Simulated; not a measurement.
# Sn2Pt (Fm-3m): a series of runs

One crystal, Sn2Pt, is run at these levels: r2SCAN, PBE; tasks: single point, equation of state, phonons.

All numbers are computed with an electronic-structure code; they aren't measurements. Logs are shortened: lines on timing, memory, paths and dates and some standing lists are left out, and cuts for length are marked.

### Step 1. The structure

It takes space group Fm-3m (No. 225, cubic). The conventional cell has a = 6.425 Å, b = 6.425 Å, c = 6.425 Å, α = 90.00°, β = 90.00°, γ = 90.00°. Around Pt (site symmetry m-3m) lie 8 Sn at 2.78 Å. Around Sn (site symmetry -43m) lie 4 Pt at 2.78 Å.

### Step 2. Single point, r2SCAN, 20.78 Å³/atom (volume scaled by 0.94)

File input.yaml:

```yaml
crystal:
  lattice:
    - [0.0, 3.1469203742, 3.1469203742]
    - [3.1469203742, 0.0, 3.1469203742]
    - [3.1469203742, 3.1469203742, 0.0]
  atoms:
    - { symbol: Pt, position: [0.0, 0.0, 0.0] }
    - { symbol: Sn, position: [0.75, 0.75, 0.75] }
    - { symbol: Sn, position: [0.25, 0.25, 0.25] }
hamiltonian:
  xc: r2scan
  pseudopotentials: { kind: paw }
kpoints:
  mp_grid: { grid: [7, 7, 7] }
scf:
  occupations: { method: fermi_dirac, width: 0.05 }
output:
  forces: true
  stress: true
  eigenvalues: true
```

Potentials or basis: built-in PAW.

Run with:

```bash
dft run input.yaml --threads 2 --pin off --max-ram 5632MiB --backend cpu --events-out ev --progress --plain --runs-dir out
```

Output:

```text
Warning: RAYON_NUM_THREADS=2 ignored (pool sized by the plan → 2); use --threads N
Engine: dft, aarch64-unknown-linux-gnu
Pseudopotentials: kind: paw
Pseudopotential: Pt, paw, valence charge 18, recommended cutoff 500 eV (meta_gga), Pt.paw
Pseudopotential: Sn, paw, valence charge 14, recommended cutoff 500 eV (meta_gga), Sn.paw
Functional definition: r2SCAN
  parameter k0 = 0.174
  parameter k1 = 0.065
  parameter a1 = 4.9479
  exchange = r2scan_x(k0 = k0, k1 = k1, a1 = a1)
  correlation = r2scan_c
Crystal: 3 atoms, lattice volume = 62.329 Å³
Basis set: ecut = 500 eV, 1591 PW (Γ), exchange–correlation on 144×144×144 points (64 copies of the dense FFT grid, shifted against one another)
Bands: 28, of which v1, the nominal top of the filled ones, is band 23 counted from 1 (22 counted from 0)
Symmetry: 48 space group operations
Space group: Fm-3m (ITA 225), of the structure as read, at distance tolerance 4.0e-5 Å
k-points: 20 of 343
Non-local potential: Pt, projectors of the file, l = 0: 3, l = 1: 2, l = 2: 2, l = 3: 1
Non-local potential: Sn, projectors of the file, l = 0: 2, l = 1: 2, l = 2: 2, l = 3: 2
PAW form: soft (Blöchl's): semilocal exchange-correlation on the pseudo side does not see the compensation charge
PAW frozen core: Pt, regenerated for the run's functional (the file was generated under x = pbe(κ = 0.804, μ = 0.2195149727645171), c = pbe(β = 0.06672455060314922))
PAW frozen core: Sn, regenerated for the run's functional (the file was generated under x = pbe(κ = 0.804, μ = 0.2195149727645171), c = pbe(β = 0.06672455060314922))
PAW one-centre angular grid: Pt, 590 points (default); XC on 160 Gauss nodes
PAW one-centre angular grid: Sn, 590 points (default); XC on 249 of its mesh's 2787 points in the sphere
Initial density: superposition of atomic densities (neutral atoms: chi_scale 0, normalization atom), corrected by the library's trained network
Initial wavefunctions: pseudopotential atomic-orbital guess
Functional: x = r2scan, c = r2scan; τ floored in thin density (d = 2e-4 eV/Å³)
SCF iter   1: F=—  HF=-24615.173714 eV  |F-HF|=—  |Δ(HF+E_count)|=         —  Δρ=1.18e-2  dr2=1.35e-1  dr2_τ=3.60e-2  ethr=1.77e-3  ⟨swp⟩=6.3  Hψ=2422  notcnv=0
preconditioner: auto → LDOS  [metal: Δε(μ)=0.104 eV  Ē_g=18.362 eV  σ=0.050 eV  W_gap=0.44  n_scr=14 (ndim 8)  ℏωp=29.0 eV  f_vac=0.037  D(μ)=1.11/eV (n_scr^D=8)  β→1.0]
SCF iter   2: F=—  HF=-24615.183087 eV  |F-HF|=—  |Δ(HF+E_count)|=   9.37e-3  Δρ=8.84e-3  dr2=5.40e-2  dr2_τ=1.68e-2  ethr=2.94e-4  ⟨swp⟩=2.1  Hψ=968  notcnv=0  defer=3
SCF iter   3: F=—  HF=-24615.172530 eV  |F-HF|=—  |Δ(HF+E_count)|=   1.06e-2  Δρ=1.52e-3  dr2=2.02e-3  dr2_τ=1.75e-4  ethr=1.17e-4  ⟨swp⟩=2.0  Hψ=1081  notcnv=0  defer=3
SCF iter   4: F=—  HF=-24615.172278 eV  |F-HF|=—  |Δ(HF+E_count)|=   2.52e-4  Δρ=1.77e-4  dr2=1.79e-5  dr2_τ=7.63e-7  ethr=4.40e-6  ⟨swp⟩=2.0  Hψ=666  notcnv=0  defer=3
SCF iter   5: F=—  HF=-24615.172286 eV  |F-HF|=—  |Δ(HF+E_count)|=   7.42e-6  Δρ=5.40e-5  dr2=9.72e-7  dr2_τ=7.86e-8  ethr=3.90e-8  ⟨swp⟩=2.0  Hψ=919  notcnv=0  defer=3
SCF iter   6: F=-24615.172286 eV  HF=-24615.172286 eV  |F-HF|=1.62e-8  |Δ(HF+E_count)|=   5.21e-7  Δρ=1.19e-5  dr2=8.65e-8  dr2_τ=2.58e-9  ethr=2.17e-10  ⟨swp⟩=6.8  Hψ=2663  notcnv=0
SCF 1 converged in 6 iterations: F = -24615.172286 eV  dr2 = 8.65e-8
SCF converged after 6 iterations
Free energy (F): -24615.172286 eV
Harris-Foulkes:  -24615.172286 eV  (|F-HF|=1.62e-8)
Internal energy: -24615.159445 eV  (E = F + TS)
E sigma→0 (E₀):  -24615.165865 eV
Entropy (-TS):   -0.012842 eV (-4.281 meV/atom)
Fermi energy:    15.966262 eV
--- Per-component energies (eV) ---
  E_band       = -353.200402
  E_kinetic    = 1019.657361
  E_local      = -3636.045829  (includes V_loc(G=0)·N_el)
  E_nonlocal   = 136.304823
  E_hartree    = 1838.728984
  E_xc         = -1002.506013
  E_vxc        = -551.930413  (∫ρ·V_xc dr)
  E_paw        = -17803.854262  (= ΣΔE_a)
  E_vpaw       = -1034.090079  (= ΣTr[D̂ρ^β])
  E_aug_tail   = 0.000135  (compensation charges beyond the density's cutoff)
  E_vtau       = 35.426323  (kinetic-family band-sum trace: ∫τ·v_τ [+ j·A + Jᵃ·Aᵃ] dr)
  E_ewald      = -5168.683788
  E_core_change = 1.239145  (= ΣΔE_core)
  E_smearing   = -0.012842  (= −TS)
  E_closure    = 0.000000  (closes the sum)
  Σ components = -24615.172286   (vs F -24615.172286, Δ=0.00e0)
--- Forces (eV/Å), atoms counted from 1 ---
  atom   1  Pt    -0.00000000     0.00000000    -0.00000000
  atom   2  Sn    -0.00000000     0.00000000     0.00000000
  atom   3  Sn    -0.00000000    -0.00000000    -0.00000000
  max |Σ_I F_I| component: 7.40e-17 eV/Å
--- Stress (GPa, compression-positive) ---
       11.955785       0.000000      -0.000000
        0.000000      11.955785       0.000000
       -0.000000       0.000000      11.955785
  P = ⅓ Tr σ = 11.9558 GPa (119.558 kbar)
--- Band table (eV; the first three rows and the last of 20) ---
  k-point 0: bands = ["-85.5721", "-39.2204", "-39.2204", "-39.2204", "-7.0730", "-7.0730", "-6.9412", "-6.9412", "-6.9412", "-6.7551", "-6.7551", "-6.7551", "-6.6030", "-6.6030", "2.8596", "9.7402", "9.7402", "9.7402", "11.5959", "11.5959", "13.4048", "18.5165", "18.5165", "18.5165", "18.7329", "18.7329", "18.7329", "20.0739"]
  k-point 1: bands = ["-85.5720", "-39.2206", "-39.2204", "-39.2204", "-7.0502", "-7.0502", "-6.9385", "-6.9317", "-6.9317", "-6.7637", "-6.7637", "-6.7606", "-6.6273", "-6.6273", "3.1294", "9.1673", "9.8587", "9.8587", "11.5373", "11.5373", "13.8988", "15.9489", "17.3041", "17.3041", "19.0913", "19.2388", "19.2388", "20.1990"]
  k-point 2: bands = ["-85.5720", "-39.2210", "-39.2204", "-39.2204", "-6.9862", "-6.9862", "-6.9226", "-6.9050", "-6.9050", "-6.7882", "-6.7882", "-6.7833", "-6.6942", "-6.6942", "3.9067", "8.0777", "10.1134", "10.1134", "11.4895", "11.4895", "12.7449", "15.8202", "16.0074", "16.0074", "18.2230", "19.0712", "19.0712", "21.2133"]
  k-point 19: bands = ["-85.5720", "-39.2212", "-39.2210", "-39.2206", "-6.9669", "-6.9549", "-6.9278", "-6.8898", "-6.8451", "-6.8373", "-6.8100", "-6.7813", "-6.7359", "-6.7105", "6.7850", "6.9414", "8.9537", "9.8493", "11.1748", "11.3664", "11.7419", "12.0418", "13.3316", "17.4745", "19.1947", "20.4754", "21.7863", "22.4797"]
```

It took 3.2 s on 2 threads of Arm Neoverse V2, shared host; peak memory 0.55 GiB.

What came out:

- Free energy: -24615.1723 eV
- Pressure: 12.0 GPa
- Band gap on the k mesh: none (metal or under the smearing width)

Caveat: the PAW data sets come from PBE, with cores solved anew for the run's functional, which leaves a small shift of forces and pressure.

### Step 3. Single point, r2SCAN, 21.22 Å³/atom (volume scaled by 0.96)

input.yaml: that of step 2 with these lines changed.

```diff
@@ -2,5 +2,5 @@
   lattice:
-    - [0.0, 3.1469203742, 3.1469203742]
-    - [3.1469203742, 0.0, 3.1469203742]
-    - [3.1469203742, 3.1469203742, 0.0]
+    - [0.0, 3.1690825155, 3.1690825155]
+    - [3.1690825155, 0.0, 3.1690825155]
+    - [3.1690825155, 3.1690825155, 0.0]
   atoms:
@@ -20 +20,5 @@
   eigenvalues: true
+  write_density: true
+  write_potential: true
+  elf: true
+  volumetric_format: npy
```

Potentials or basis: built-in PAW.

Run with:

```bash
dft run input.yaml --threads 2 --pin off --max-ram 5632MiB --backend cpu --events-out ev --progress --plain --runs-dir out
```

Wall time 3.6 s (2 threads of Arm Neoverse V2, shared host); peak memory 0.56 GiB.

It converged, with:

- Free energy: -24615.2577 eV
- Pressure: 8.7 GPa
- Band gap on the k mesh: none (metal or under the smearing width)

Caveat: the PAW data sets come from PBE, with cores solved anew for the run's functional, which leaves a small shift of forces and pressure.

### Step 4. Single point, r2SCAN, 21.66 Å³/atom (volume scaled by 0.98)

input.yaml: that of step 3 with these lines changed.

```diff
@@ -2,5 +2,5 @@
   lattice:
-    - [0.0, 3.1690825155, 3.1690825155]
-    - [3.1690825155, 0.0, 3.1690825155]
-    - [3.1690825155, 3.1690825155, 0.0]
+    - [0.0, 3.1909389477, 3.1909389477]
+    - [3.1909389477, 0.0, 3.1909389477]
+    - [3.1909389477, 3.1909389477, 0.0]
   atoms:
```

Run with:

```bash
dft run input.yaml --threads 2 --pin off --max-ram 5632MiB --backend cpu --events-out ev --progress --plain --runs-dir out
```

It took 3.6 s on 2 threads of Arm Neoverse V2, shared host; peak memory 0.56 GiB.

Results (log left out):

```
Free energy            : -24615.3178 eV
Pressure               : 5.8 GPa
Band gap on the k mesh : none (metal or under the smearing width)
```

Caveat: the PAW data sets come from PBE, with cores solved anew for the run's functional, which leaves a small shift of forces and pressure.

### Step 5. Single point, r2SCAN, 22.10 Å³/atom

input.yaml: that of step 4 with these lines changed.

```diff
@@ -2,5 +2,5 @@
   lattice:
-    - [0.0, 3.1909389477, 3.1909389477]
-    - [3.1909389477, 0.0, 3.1909389477]
-    - [3.1909389477, 3.1909389477, 0.0]
+    - [0.0, 3.2125, 3.2125]
+    - [3.2125, 0.0, 3.2125]
+    - [3.2125, 3.2125, 0.0]
   atoms:
@@ -20,5 +20 @@
   eigenvalues: true
-  write_density: true
-  write_potential: true
-  elf: true
-  volumetric_format: npy
```

Run with:

```bash
dft run input.yaml --threads 2 --pin off --max-ram 5632MiB --backend cpu --events-out ev --progress --plain --runs-dir out
```

Wall time 3 s (2 threads of Arm Neoverse V2, shared host); peak memory 0.56 GiB.

Results (log left out):

| Item | Value |
| --- | --- |
| Free energy | -24615.3551 eV |
| Pressure | 3.2 GPa |
| Band gap on the k mesh | none (metal or under the smearing width) |

Caveat: the PAW data sets come from PBE, with cores solved anew for the run's functional, which leaves a small shift of forces and pressure.

### Step 6. Single point, r2SCAN, 22.54 Å³/atom (volume scaled by 1.02)

input.yaml: that of step 5 with these lines changed.

```diff
@@ -2,5 +2,5 @@
   lattice:
-    - [0.0, 3.2125, 3.2125]
-    - [3.2125, 0.0, 3.2125]
-    - [3.2125, 3.2125, 0.0]
+    - [0.0, 3.2337754545, 3.2337754545]
+    - [3.2337754545, 0.0, 3.2337754545]
+    - [3.2337754545, 3.2337754545, 0.0]
   atoms:
```

Potentials or basis: built-in PAW.

Run with:

```bash
dft run input.yaml --threads 2 --pin off --max-ram 5632MiB --backend cpu --events-out ev --progress --plain --runs-dir out
```

Run time: 3 s. Hardware: 2 threads of Arm Neoverse V2, shared host; peak memory 0.56 GiB.

The run converged. Its results:

* Free energy: -24615.3719 eV
* Pressure: 0.9 GPa
* Band gap on the k mesh: none (metal or under the smearing width)

Caveat: the PAW data sets come from PBE, with cores solved anew for the run's functional, which leaves a small shift of forces and pressure.

### Step 7. Single point, r2SCAN, 22.99 Å³/atom (volume scaled by 1.04)

input.yaml: that of step 6 with these lines changed.

```diff
@@ -2,5 +2,5 @@
   lattice:
-    - [0.0, 3.2337754545, 3.2337754545]
-    - [3.2337754545, 0.0, 3.2337754545]
-    - [3.2337754545, 3.2337754545, 0.0]
+    - [0.0, 3.2547745848, 3.2547745848]
+    - [3.2547745848, 0.0, 3.2547745848]
+    - [3.2547745848, 3.2547745848, 0.0]
   atoms:
```

Run with:

```bash
dft run input.yaml --threads 2 --pin off --max-ram 5632MiB --backend cpu --events-out ev --progress --plain --runs-dir out
```

Run time: 2.9 s. Hardware: 2 threads of Arm Neoverse V2, shared host; peak memory 0.55 GiB.

Results (log left out):

```
Free energy            : -24615.3704 eV
Pressure               : -1.2 GPa
Band gap on the k mesh : none (metal or under the smearing width)
```

Caveat: the PAW data sets come from PBE, with cores solved anew for the run's functional, which leaves a small shift of forces and pressure.

### Step 8. Single point, r2SCAN, 23.43 Å³/atom (volume scaled by 1.06)

input.yaml: that of step 7 with these lines changed.

```diff
@@ -2,5 +2,5 @@
   lattice:
-    - [0.0, 3.2547745848, 3.2547745848]
-    - [3.2547745848, 0.0, 3.2547745848]
-    - [3.2547745848, 3.2547745848, 0.0]
+    - [0.0, 3.275506192, 3.275506192]
+    - [3.275506192, 0.0, 3.275506192]
+    - [3.275506192, 3.275506192, 0.0]
   atoms:
```

Run with:

```bash
dft run input.yaml --threads 2 --pin off --max-ram 5632MiB --backend cpu --events-out ev --progress --plain --runs-dir out
```

Wall time 3.2 s (2 threads of Arm Neoverse V2, shared host); peak memory 0.56 GiB.

It converged, with:

```
Free energy            : -24615.3524 eV
Pressure               : -3.1 GPa
Band gap on the k mesh : none (metal or under the smearing width)
```

Caveat: the PAW data sets come from PBE, with cores solved anew for the run's functional, which leaves a small shift of forces and pressure.

### Step 9. Equation of state, r2SCAN

Potentials or basis: built-in PAW.

This step only gathers the single runs of the series.

What came out:

| Quantity | Value |
| --- | --- |
| Equilibrium volume | 22.73 Å³/atom |
| Bulk modulus | 109 GPa |
| Pressure derivative of the bulk modulus | 4.5 |

Energy against volume, from the lowest point:
| volume (Å³/atom) | energy (meV/atom) |
| --- | --- |
| 20.776 | 66.54 |
| 21.218 | 38.07 |
| 21.660 | 18.04 |
| 22.102 | 5.61 |
| 22.544 | 0.00 |
| 22.986 | 0.52 |
| 23.428 | 6.50 |

Caveat: the PAW data sets were made with another functional, which shifts forces and pressure a little. The run has no spin-orbit coupling, so splittings on Pt are missing.

### Step 10. Phonons, PBE

File input.yaml:

```yaml
crystal:
  lattice:
    - [0.0, 3.2125, 3.2125]
    - [3.2125, 0.0, 3.2125]
    - [3.2125, 3.2125, 0.0]
  atoms:
    - { symbol: Pt, position: [0.0, 0.0, 0.0] }
    - { symbol: Sn, position: [0.75, 0.75, 0.75] }
    - { symbol: Sn, position: [0.25, 0.25, 0.25] }
hamiltonian:
  xc: pbe
  pseudopotentials: { kind: paw }
kpoints:
  mp_grid: { grid: [6, 6, 6] }
scf:
  occupations: { method: fermi_dirac, width: 0.05 }
phonons:
  method: dfpt
```

Potentials or basis: built-in PAW.

Run with:

```bash
dft run input.yaml --threads 2 --pin off --max-ram 5632MiB --backend cpu --events-out ev --progress --plain --runs-dir out
```

Output:

```text
Warning: RAYON_NUM_THREADS=2 ignored (pool sized by the plan → 2); use --threads N
zone centre: on kpoints.mp_grid the ground state, and the responses unless they are solved on pairs of k-points, stand on 30 of the mesh's 216 k-points, reduced under 8 symmetry operations, with k and −k counted as one. Each operation leaves every solved displacement unchanged or reverses it
[... 2 set-up lines as earlier in the session ...]
Pseudopotential: Pt, paw, valence charge 18, recommended cutoff 420 eV (normal), Pt.paw
Pseudopotential: Sn, paw, valence charge 14, recommended cutoff 420 eV (normal), Sn.paw
Functional definition: PBE
  parameter kappa = 0.804
  parameter beta = 0.06672455060314922
  exchange = pbe_x(kappa = kappa, mu = beta*pi^2/3)
  correlation = pbe_c(beta = beta)
Crystal: 3 atoms, lattice volume = 66.307 Å³
Basis set: ecut = 420 eV, 1291 PW (Γ), exchange–correlation on 64×64×64 points (8 copies of the dense FFT grid, shifted against one another)
Bands: 28, of which v1, the nominal top of the filled ones, is band 23 counted from 1 (22 counted from 0)
[... 1 set-up line as earlier in the session ...]
k-points: 30 of 216 (irreducible under 8 space group operations, time reversal used)
[... 1 set-up line as earlier in the session ...]
[... 28 lines left out ...]
  E_band       = -364.276891
  E_kinetic    = 1016.112966
  E_local      = -3790.657618  (includes V_loc(G=0)·N_el)
  E_nonlocal   = 135.178233
  E_hartree    = 1889.158698
  E_xc         = -1028.427577
  E_vxc        = -497.376509  (∫ρ·V_xc dr)
  E_paw        = -17730.811938  (= ΣΔE_a)
  E_vpaw       = -1005.851584  (= ΣTr[D̂ρ^β])
  E_aug_tail   = 0.000198  (compensation charges beyond the density's cutoff)
  E_ewald      = -5063.170839
  E_smearing   = -0.026020  (= −TS)
  E_closure    = 0.000000  (closes the sum)
  Σ components = -24572.643896   (vs F -24572.643896, Δ=0.00e0)
--- Band table (eV; the first three rows and the last of 30) ---
  k-point 0: bands = ["-84.3611", "-38.6020", "-38.6020", "-38.6020", "-7.3115", "-7.3115", "-7.2088", "-7.2088", "-7.2088", "-7.0653", "-7.0653", "-7.0653", "-6.9481", "-6.9481", "2.8163", "9.3027", "9.3027", "9.3027", "10.9680", "10.9680", "11.7777", "17.0566", "17.0566", "17.0566", "17.3835", "17.3835", "17.3835", "18.6530"]
  k-point 1: bands = ["-84.3611", "-38.6021", "-38.6020", "-38.6020", "-7.2876", "-7.2876", "-7.2047", "-7.1987", "-7.1987", "-7.0742", "-7.0742", "-7.0718", "-6.9732", "-6.9732", "3.1445", "8.4833", "9.4394", "9.4394", "10.9038", "10.9038", "12.5098", "14.4280", "15.8511", "15.8511", "17.3870", "17.7292", "17.7292", "18.7612"]
  k-point 2: bands = ["-84.3611", "-38.6024", "-38.6020", "-38.6020", "-7.2221", "-7.2221", "-7.1846", "-7.1716", "-7.1716", "-7.0992", "-7.0992", "-7.0971", "-7.0409", "-7.0409", "4.0737", "7.1731", "9.6912", "9.6912", "10.8955", "10.8955", "11.3670", "14.5759", "14.5759", "14.5813", "16.3940", "17.5211", "17.5211", "20.0835"]
  k-point 29: bands = ["-84.3611", "-38.6025", "-38.6022", "-38.6021", "-7.2569", "-7.2140", "-7.2073", "-7.1555", "-7.1328", "-7.1296", "-7.1156", "-7.0731", "-7.0670", "-6.9976", "6.2289", "6.7646", "8.1205", "9.5973", "10.6866", "10.7933", "11.0587", "11.0875", "12.2573", "15.4213", "17.9406", "18.5611", "21.1031", "21.2248"]
--- Phonons (Γ-DFPT): 2 representative perturbations + reference, on 30 of 216 k-points (Σ response iterations 6) ---
  k mesh reduced under 8 symmetry operations, with k and −k counted as one. Each operation leaves every solved displacement unchanged or reverses it
  ASR residual: 1.439e-4 → 0.000e0 eV/Å²; symmetrization residual: 5.131e-5 eV/Å²
  ASR residual per site (eV/Å²): 1.44e-4 1.38e-5 1.38e-5
  Γ frequencies (cm⁻¹): 0.00 0.00 0.00 102.43 102.43 102.43 137.80 137.80 137.80
  non-analytic LO–TO correction: not included (Born effective charges unavailable; polar crystals: no LO–TO splitting at Γ)
```

second_order_force_constants.tsv:

```text
# format = dft-second-order-force-constants/2
[... 78 lines left out ...]
2	0	0	0	0	0	-3.7391617235537327e0	3.911435321720851e-30	3.122574416499838e-30	1.4791141972893975e-30	-3.7391617235537327e0	-1.0364755782487182e-29	4.2401273655629385e-30	-6.727230497301405e-30	-3.7391617235537327e0
2	1	0	0	0	1	-4.2050852565034325e-1	-1.2161605622157266e-30	3.944304526105059e-31	1.2161605622157266e-30	-4.2050852565034325e-1	1.7530242338244708e-30	-7.231224964525941e-31	-1.884501051361306e-30	-4.2050852565034336e-1
2	2	0	0	0	2	4.159670249204076e0	-2.695274759505124e-30	-3.517004869110344e-30	-2.695274759505124e-30	4.159670249204076e0	8.61173154866271e-30	-3.517004869110344e-30	8.611731548662712e-30	4.159670249204076e0
```

It took 8.9 s on 2 threads of Arm Neoverse V2, shared host; peak memory 0.52 GiB.

What came out:

```
Free energy                   : -24572.6439 eV
Band gap on the k mesh        : none (metal or under the smearing width)
Highest phonon frequency at Γ : 138 cm⁻¹
```

Levels at points of the mesh, in eV from the Fermi level:
```
             k point  band 21  band 22  band 23  band 24  band 25  band 26
  (0.00, 0.00, 0.00)    -2.83     2.45     2.45     2.45     2.78     2.78
 (0.00, 0.00, -0.50)    -3.59    -0.63    -0.63     0.81     1.04     2.82
(0.00, -0.50, -0.50)    -3.52    -3.36    -3.36    -0.52     2.16     7.19
(-0.50, 0.00, -0.50)    -3.52    -3.36    -3.36    -0.52     2.16     7.19
```

Phonon frequencies in cm⁻¹ (negative: imaginary):
| q point | frequencies |
| --- | --- |
| (0.000, 0.000, 0.000) | 0 0 0 102 102 102 138 138 138 |
